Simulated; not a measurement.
# Ir: relaxing cell and atoms

The task, for Ir: one run (relaxing cell and atoms).

The COD entry's cell or inner coordinates are ideal or old and differ from later refinements, so a difference from it is no clean test against experiment.

Method: DFT r2SCAN, scalar-relativistic, plane waves, PAW.

**Experimental background.**

Iridium (fcc metal, Fm-3m): electronic spectra and dielectric response

Iridium is a face-centred cubic metal held together largely by a broad, partly filled 5d band that crosses the Fermi level, so its low-energy optical response joins free-carrier and interband parts. Reflectivity of a sputtered polycrystalline film on oxidised silicon at room temperature, analysed by Kramers–Kronig transformation and Drude–Lorentz fitting, gives a bound-charge dielectric constant at zero frequency of 48 ± 10 [3]. This excludes the Drude term and corresponds to the interband part of a calculated response. Because the crystal is cubic, the film gives the same optical information as a single crystal [3]. The interband absorption peaks include those at 1.0, 1.9, 3.1 and 4.2 eV; they are assigned to transitions from occupied to empty 5d bands with the help of a calculated density of states [3].

Valence-band photoemission on iridium powder places the d-band centre at −3.99 eV relative to the Fermi level [4]. The spectrum samples occupied states only, so a centre taken over the whole d band would lie higher.

The empty 5d states appear at the L₃ edge. The fitted white-line maximum of a powder at room temperature is at 11218.1 ± 0.1 eV [1], while the first derivative for a metal foil gives a threshold of 11215.8 eV [2]. The two mark different points of the edge and need not coincide.

For the metallic component of the 4f₇/₂ and 4f₅/₂ core levels, photoemission gives about 61.0 and 64.0 eV in an anodised Ir(Ni) film on glassy carbon [5], and 60.8 and 63.8 eV in a partly oxidised film grown by atomic layer deposition on NiO/Ni/ZrO₂/n-Si [6]. The spin-orbit splitting is 3.0 eV in both.

Sources

[1] "Spin-Orbit Coupling in Iridium-Based 5d Compounds Probed by X-ray Absorption Spectroscopy" (2012, arXiv:1205.6540)
[2] "Iridium Single Atoms to Nanoparticles: Nurturing the Local Synergy with Cobalt‐Oxide Supported Palladium Nanoparticles for Oxygen Reduction Reaction" (2024, doi:10.1002/advs.202404076)
[3] "Dielectric constants of Ir, Ru, Pt, and IrO2: Contributions from bound charges" (2006, arXiv:cond-mat/0607027)
[4] "Sub-10-nm-sized Au@AuxIr1−x metal-core/alloy-shell nanoparticles as highly durable catalysts for acidic water splitting" (2024, doi:10.1093/nsr/nwae056)
[5] "Oxygen Evolution Reaction at IrO2/Ir(Ni) Film Electrodes Prepared by Galvanic Replacement and Anodization: Effect of Precursor Ni Film Thickness" (2019, doi:10.3390/molecules24112095)
[6] "Atomically dispersed iridium catalysts on silicon photoanode for efficient photoelectrochemical water splitting" (2023, doi:10.1038/s41467-023-36335-0)

The values used for the comparison:

“Phase stability and electronic structure of iridium metal at the megabar range”, 2019, pmc:6586894 reports, for a powder of Ir: lattice constant a 3.837 ± 0.001 Å.

The results are compared with them further down.

## 1. The starting structure

Symmetry: Fm-3m, No. 225, cubic system. The conventional cell has a = 3.831 Å, b = 3.831 Å, c = 3.831 Å, α = 90.00°, β = 90.00°, γ = 90.00°. Around Ir (site symmetry m-3m) lie 12 Ir at 2.71 Å.

Coordinates:

```
Ir
1.0
     0.00000    1.91560    1.91560
     1.91560    0.00000    1.91560
     1.91560    1.91560    0.00000
Ir
1
Cartesian
  0.0000 0.0000 0.0000
```

The structure rests on an entry of the Crystallography Open Database; cell or positions may have been set otherwise for this series.

## 2. Relaxing cell and atoms: Ir, no spin

Input file input.yaml:

```yaml
crystal:
  lattice:
    - [0.0, 1.9156, 1.9156]
    - [1.9156, 0.0, 1.9156]
    - [1.9156, 1.9156, 0.0]
  atoms:
    - { symbol: Ir, position: [0.0, 0.0, 0.0] }
scf:
  occupations: { method: methfessel_paxton, width: 0.1 }
output:
  forces: true
  stress: true
  eigenvalues: true
  write_density: true
  write_potential: true
  elf: true
  volumetric_format: npy
kpoints:
  mp_grid: { grid: [22, 22, 22] }
hamiltonian:
  xc: r2scan
relax:
  f_tol: 0.01
  adjacent_minimum: "off"
  cell: { stress_tol: 0.05 }
```

Launch:

```sh
dft run input.yaml --threads 2 --pin off --max-ram 6144MiB --backend cpu --events-out ev --progress --plain --runs-dir out
```

The program printed:

```text
Warning: RAYON_NUM_THREADS=2 ignored (pool sized by the plan → 2); use --threads N
Engine: dft, x86_64-unknown-linux-gnu
Pseudopotentials: kind: paw
Pseudopotential: Ir, paw, valence charge 17, recommended cutoff 500 eV (meta_gga), Ir.paw
Functional definition: r2SCAN
  parameter k0 = 0.174
  parameter k1 = 0.065
  parameter a1 = 4.9479
  exchange = r2scan_x(k0 = k0, k1 = k1, a1 = a1)
  correlation = r2scan_c
Crystal: 1 atoms, lattice volume = 14.059 Å³
Basis set: ecut = 500 eV, 339 PW (Γ), exchange–correlation on 80×80×80 points (64 copies of the dense FFT grid, shifted against one another)
Bands: 13, of which v1, the nominal top of the filled ones, is band 9 counted from 1 (8 counted from 0)
Symmetry: 48 space group operations
Space group: Fm-3m (ITA 225), of the structure as read, at distance tolerance 2.4e-5 Å
k-points: 328 of 10648
Non-local potential: Ir, projectors of the file, l = 0: 3, l = 1: 2, l = 2: 2, l = 3: 1
PAW form: soft (Blöchl's): semilocal exchange-correlation on the pseudo side does not see the compensation charge
PAW frozen core: Ir, regenerated for the run's functional (the file was generated under x = pbe(κ = 0.804, μ = 0.2195149727645171), c = pbe(β = 0.06672455060314922))
PAW one-centre angular grid: Ir, 590 points (default); XC on 160 Gauss nodes
Initial density: superposition of atomic densities (neutral atoms: chi_scale 0, normalization atom), corrected by the library's trained network
Initial wavefunctions: pseudopotential atomic-orbital guess
Functional: x = r2scan, c = r2scan; τ floored in thin density (d = 2e-4 eV/Å³)
SCF iter   1: F=—  HF=-11948.689249 eV  |F-HF|=—  |Δ(HF+E_count)|=         —  Δρ=1.11e-2  dr2=7.73e-3  dr2_τ=3.86e-2  ethr=1.77e-3  ⟨swp⟩=5.1  Hψ=24566  notcnv=0
preconditioner: auto → none  [metal: Δε(μ)=0.015 eV  Ē_g=14.997 eV  σ=0.100 eV  W_gap=0.12  n_scr=0 (ndim 8)  ℏωp=29.7 eV  f_vac=0.000  D(μ)=1.23/eV (n_scr^D=14)]
SCF iter   2: F=—  HF=-11948.716327 eV  |F-HF|=—  |Δ(HF+E_count)|=   2.71e-2  S|Δr|=    0.00e0  Δρ=5.12e-3  dr2=8.38e-4  dr2_τ=4.47e-4  ethr=4.55e-5  ⟨swp⟩=2.0  Hψ=9684  notcnv=0  defer=144
SCF iter   3: F=—  HF=-11948.716996 eV  |F-HF|=—  |Δ(HF+E_count)|=   6.69e-4  S|Δr|=    0.00e0  Δρ=1.62e-3  dr2=8.03e-5  dr2_τ=2.67e-5  ethr=4.93e-6  ⟨swp⟩=2.0  Hψ=5174  notcnv=0  defer=144
SCF iter   4: F=—  HF=-11948.717073 eV  |F-HF|=—  |Δ(HF+E_count)|=   7.77e-5  S|Δr|=    0.00e0  Δρ=1.34e-4  dr2=9.84e-7  dr2_τ=1.12e-7  ethr=4.73e-7  ⟨swp⟩=2.3  Hψ=6000  notcnv=0  defer=144
SCF iter   5: F=—  HF=-11948.717074 eV  |F-HF|=—  |Δ(HF+E_count)|=   7.53e-7  S|Δr|=    0.00e0  Δρ=3.66e-5  dr2=1.12e-7  dr2_τ=1.70e-8  ethr=5.88e-10  ⟨swp⟩=10.2  Hψ=29051  notcnv=0
SCF iter   6: F=-11948.717074 eV  HF=-11948.717074 eV  |F-HF|=7.75e-10  |Δ(HF+E_count)|=   3.10e-8  S|Δr|=    0.00e0  Δρ=1.19e-5  dr2=1.32e-8  dr2_τ=1.22e-9  ethr=5.88e-10  ⟨swp⟩=7.0  Hψ=20914  notcnv=0
SCF 1 converged in 6 iterations: F = -11948.717074 eV  dr2 = 1.32e-8
relax step   1: F+E_penalty+E_count = -11948.71707412 eV  Δ(F+E_penalty+E_count) = +0.000e0 eV  max|allowed force component| = 0.000e0 eV/Å  Δτ_max = 0.0000 Å  P = +3.973 GPa  Ω = 14.059 Å³  (6 SCF iters, dr2 threshold 1.00e-7 eV, accepted)
[... 14 lines left out ...]
relax step   2: F+E_penalty+E_count = -11948.71303688 eV  Δ(F+E_penalty+E_count) = +4.037e-3 eV  max|allowed force component| = 0.000e0 eV/Å  Δτ_max = 0.0000 Å  P = -6.608 GPa  Ω = 14.466 Å³  energy of the carried Pulay correction = -2.972e-4 eV  (8 SCF iters, dr2 threshold 1.00e-7 eV, rejected (line search))
[... 14 lines left out ...]
relax step   3: F+E_penalty+E_count = -11948.71873646 eV  Δ(F+E_penalty+E_count) = -1.662e-3 eV  max|allowed force component| = 0.000e0 eV/Å  Δτ_max = 0.0000 Å  P = -0.146 GPa  Ω = 14.209 Å³  energy of the carried Pulay correction = -1.106e-4 eV  (10 SCF iters, accepted)
[... 6 lines left out ...]
relax step   4: F+E_penalty+E_count = -11948.71874286 eV  Δ(F+E_penalty+E_count) = -6.408e-6 eV  max|allowed force component| = 0.000e0 eV/Å  Δτ_max = 0.0000 Å  P = -0.002 GPa  Ω = 14.204 Å³  energy of the carried Pulay correction = -1.067e-4 eV  (2 SCF iters, dr2 threshold 5.31e-8 eV, accepted)
[... 9 lines left out ...]
relax step   5: F+E_penalty+E_count = -11948.71885163 eV  Δ(F+E_penalty+E_count) = -1.088e-4 eV  max|allowed force component| = 0.000e0 eV/Å  Δτ_max = 0.0000 Å  P = +0.002 GPa  Ω = 14.204 Å³  stress off target by 2.34e-3 GPa  SCF on the basis re-selected at this cell (its energy is not comparable with the rows above)  (5 SCF iters)
basis re-selected at this cell: Δ(F+E_penalty+E_count) = -1.088e-4 eV, ΔP = +0.005 GPa vs the last step (what re-selecting the basis moved, of the pressure what is left beyond the Pulay correction that the steps carried, after the strain that the cell walked since its last selection, with what the two solves' SCF thresholds leave and, on support functions, any second-order correction that the steps lacked; it is no measure of the basis error at this ecutwfc). This SCF's stress stands 2.34e-3 GPa from its target on what of the cell is left free (relax.cell.stress_tol is 5.00e-2 GPa) and its largest allowed force component is 0.00e0 eV/Å (relax.f_tol is 1.00e-2 eV/Å): within both
SCF converged after 5 iterations
Stability not checked: this state was not tested for a lower state beside it, because cold or Methfessel-Paxton smearing, or corrected tetrahedra, fill the levels in a way that the test cannot read (fill_not_monotonic; see scf.lower_state_search)
Free energy (F): -11948.718852 eV
Harris-Foulkes:  -11948.718852 eV  (|F-HF|=9.09e-12)
Internal energy: -11948.718373 eV  (E = F + TS)
E sigma→0 (E₀):  -11948.718732 eV
Entropy (-TS):   -0.000479 eV (-0.479 meV/atom)
Fermi energy:    25.423134 eV
--- Per-component energies (eV) ---
  E_band       = -102.557336
  E_kinetic    = 623.494142
  E_local      = -1070.711714  (includes V_loc(G=0)·N_el)
  E_nonlocal   = 73.919170
  E_hartree    = 411.653459
  E_xc         = -255.485901
  E_vxc        = -333.596670  (∫ρ·V_xc dr)
  E_paw        = -9249.695806  (= ΣΔE_a)
  E_vpaw       = -239.677143  (= ΣTr[D̂ρ^β])
  E_aug_tail   = -0.000017  (compensation charges beyond the density's cutoff)
  E_vtau       = 20.707987  (kinetic-family band-sum trace: ∫τ·v_τ [+ j·A + Jᵃ·Aᵃ] dr)
  E_ewald      = -2481.574812
  E_core_change = -0.316894  (= ΣΔE_core)
  E_smearing   = -0.000479  (= −TS)
  E_closure    = 0.000000  (closes the sum)
  Σ components = -11948.718852   (vs F -11948.718852, Δ=0.00e0)
--- Forces (eV/Å), atoms counted from 1 ---
  atom   1  Ir    -0.00000000     0.00000000    -0.00000000
  max |Σ_I F_I| component: 4.11e-32 eV/Å
--- Stress (GPa, compression-positive) ---
        0.002343       0.000000      -0.000000
        0.000000       0.002343      -0.000000
        0.000000      -0.000000       0.002343
  P = ⅓ Tr σ = 0.0023 GPa (0.023 kbar)
--- Band table (eV; the first three rows and the last of 328) ---
  k-point 0: bands = ["-69.4798", "-25.3132", "-25.3132", "-25.3132", "13.9845", "21.4710", "21.4710", "21.4710", "24.1681", "24.1681", "39.7193", "45.4911", "45.4911"]
  k-point 1: bands = ["-69.4783", "-25.3309", "-25.3156", "-25.3156", "14.0813", "21.4181", "21.5129", "21.5129", "24.1404", "24.1404", "39.8864", "45.0434", "45.6501"]
  k-point 2: bands = ["-69.4739", "-25.3823", "-25.3226", "-25.3226", "14.3649", "21.2750", "21.6280", "21.6280", "24.0724", "24.0724", "40.3609", "44.0229", "46.1184"]
  k-point 327: bands = ["-69.3815", "-25.9005", "-25.8321", "-25.6312", "18.9478", "19.9956", "20.8920", "23.6312", "27.0289", "34.0786", "34.2945", "35.4046", "39.3360"]
--- Relaxed structure (4 steps of the walk, 3 accepted, 1 SCFs on fresh bases) ---
  F+E_penalty+E_count = -11948.71885163 eV   max|allowed force component| = 0.000e0 eV/Å   (the final SCF, on the basis selected at the relaxed cell)
  cell:  # Å, volume = 14.2035 Å³
    - [-4.649526980017225e-34, 1.922155657225243, 1.922155657225243]
    - [1.922155657225243, -3.885221175082887e-34, 1.922155657225243]
    - [1.922155657225243, 1.922155657225243, -4.713219130428421e-34]
  atoms:
    - { symbol: Ir, position: [0.0, 0.0, 0.0] }
```

Wall time 18 s (2 threads of Intel Xeon Platinum 8375C at 2.90GHz (Ice Lake), shared host); peak memory 0.46 GiB.

Step by step:

| step | E - E(step 1) (eV/cell) | largest force component (eV/Å) | pressure (GPa) | volume (Å³) |
| --- | --- | --- | --- | --- |
| 1 | 0.0000 | 0.0000 | 3.97 | 14.06 |
| 2 | 0.0040 | 0.0000 | -6.61 | 14.47 |
| 3 | -0.0017 | 0.0000 | -0.15 | 14.21 |
| 4 | -0.0017 | 0.0000 | 0.00 | 14.20 |
| 5 | -0.0018 | 0.0000 | 0.00 | 14.20 |

Step 1 is the start. Step 5 repeats the geometry before it on a plane-wave basis chosen anew for that cell, so its energy need not be comparable with the rows above. Step 2 was tried and not accepted.

Lengths and angles in the start's conventional setting:

|  | before | after | change |
| --- | --- | --- | --- |
| a (Å) | 3.831 | 3.844 | +0.3 % |
| b (Å) | 3.831 | 3.844 | +0.3 % |
| c (Å) | 3.831 | 3.844 | +0.3 % |
| volume (Å³/atom) | 14.06 | 14.20 | +1.0 % |
| shortest distance (Å) | 2.709 | 2.718 | +0.3 % |
| space group (0.01 Å) | Fm-3m | Fm-3m | same |

Forces and stress were held to the start's 48 operations: a distortion of lower symmetry was not tested.

Axes a, b and c in the maps are those of this run's conventional cell (a, b, c = 3.844, 3.844, 3.844 Å).

Density in a lattice plane of the grid's cell (edges 3.84 and 3.84 Å, at 0.000 of the third edge), which holds Ir.

Ten even steps from ' ' (0.17 e/Å³) to '@' (8.95 e/Å³):
```
@@@@%%**==::                          ::==**%%@@
@@%%##++::..                          ..::++##%%
**++==::..                              ..::==++
::::....                                  ....::
                                                
                  ....::::::....                
                ..::==++**++==::..              
              ..::++##%%@@%%##++::..            
              ::==**%%@@@@@@%%**==::            
              ::==##@@@@@@@@@@##==::            
              ::==**%%@@@@@@%%**==::            
              ..::++##%%@@%%##++::..            
                ..::==++**++==::..              
                  ....::::::....                
                                                
::::....                                  ....::
**++==::..                              ..::==++
@@%%##++::..                          ..::++##%%
@@@@%%**==::                          ::==**%%@@
@@@@@@##==::                          ::==##@@@@
```
Columns run along the first of these edges and rows up along the second, over one cell in 24 and 20 even steps from the bottom left corner. Atoms in the plane (fractional): Ir at (0.00, 0.00), Ir at (0.50, 0.50).

ELF in the same plane.

Ten even steps from ' ' (0.13) to '@' (0.71):
```
++**%%@@%%**--::....          ....::--**%%@@%%**
@@@@@@%%##==::::::....      ....::::::==##%%@@@@
@@@@%%**++--::::::::..........::::::::--++**%%@@
####++==--::------::::::::::::::------::--==++##
==----::::--==--::::----==----::::--==--::::----
::::::::------::--==++######++==--::------::::::
......::::::::--++**%%@@@@@@%%**++--::::::::....
    ....::::::==##%%@@@@@@@@@@%%##==::::::....  
      ....::--**%%@@%%**++**%%@@%%**--::....    
      ....::==##@@@@##==::==##@@@@##==::....    
      ....::--**%%@@%%**++**%%@@%%**--::....    
    ....::::::==##%%@@@@@@@@@@%%##==::::::....  
......::::::::--++**%%@@@@@@%%**++--::::::::....
::::::::------::--==++######++==--::------::::::
==----::::--==--::::----==----::::--==--::::----
####++==--::------::::::::::::::------::--==++##
@@@@%%**++--::::::::..........::::::::--++**%%@@
@@@@@@%%##==::::::....      ....::::::==##%%@@@@
++**%%@@%%**--::....          ....::--**%%@@%%**
::==##@@@@##==::....          ....::==##@@@@##==
```
Columns run along the first of these edges and rows up along the second, over one cell in 24 and 20 even steps from the bottom left corner. Atoms in the plane (fractional): Ir at (0.00, 0.00), Ir at (0.50, 0.50).

Both are smooth fields of the valence electrons: close to the nuclei they are not physical.

## 3. The runs side by side

| step | volume (Å³/atom) | pressure (GPa) | energy (eV) | gap on the mesh (eV) | time |
| --- | --- | --- | --- | --- | --- |
| 2 | 14.20 | 0.0 | -11948.719 | 0.00 | 18 s |

| quantity | value |
| --- | --- |
| relaxed cell, step 2 (conventional) | a = 3.844 Å, b = 3.844 Å, c = 3.844 Å, α = 90.00°, β = 90.00°, γ = 90.00° |

A measured lattice constant a of Ir is 3.837 Å (powder; “Phase stability and electronic structure of iridium metal at the megabar range”, 2019, pmc:6586894); the calculated 3.844 Å misses it by +0.2 %. 2 values of this kind are on record in papers (3.837 to 3.838 Å); this one was drawn at random among those near their median, those with a stated uncertainty first. That is the cell relaxed with r2SCAN, without thermal expansion or zero-point motion. The runs treat Ir without spin-orbit coupling.
